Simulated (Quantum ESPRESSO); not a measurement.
The system is SiC (Moissanite 3C).

```
Si C
1.0
     0.00000    2.17900    2.17900
     2.17900    0.00000    2.17900
     2.17900    2.17900    0.00000
Si C
1 1
Direct
  0.00000 0.00000 0.00000
  0.75000 0.75000 0.75000
```

Base run:

```yaml
Program: Quantum ESPRESSO 7.5
Functional: WC
Potentials_or_basis: GBRV 1.5 PBE
Cutoff: 612 eV
Density_cutoff: 4898 eV
k_mesh: 8 × 8 × 8, shifted
Occupations: fermi-dirac, width 0.05 eV
Spin: no spin polarisation
```

Its results: pressure 1.0 GPa; electronic dielectric tensor (diagonal) 7.05.

Q: After a change of settings the same cell gave: pressure 8.8 GPa; electronic dielectric tensor (diagonal) 6.67. Which change was it?
A. functional from WC to LDA; potentials or basis from GBRV 1.5 PBE to GBRV 1.5 LDA
B. functional from WC to PBEsol; potentials or basis from GBRV 1.5 PBE to GBRV 1.5 PBEsol
C. functional from WC to BLYP
D. functional from WC to AM05

A: C.

BLYP binds less tightly than WC, so the same cell stands under more pressure.

Caveats: the potentials were made for another functional, which shifts forces and pressure; the cell is more than 3 GPa from zero pressure, which shifts response properties (some runs).

Runs at the PBE level aren't shown here.

Run times: 5 timed runs behind this (inputs of 2 atoms) took 40 to 44 s of wall time each (median 41 s), on one thread of Arm Neoverse V1. The hosts were shared, so the times are rough.
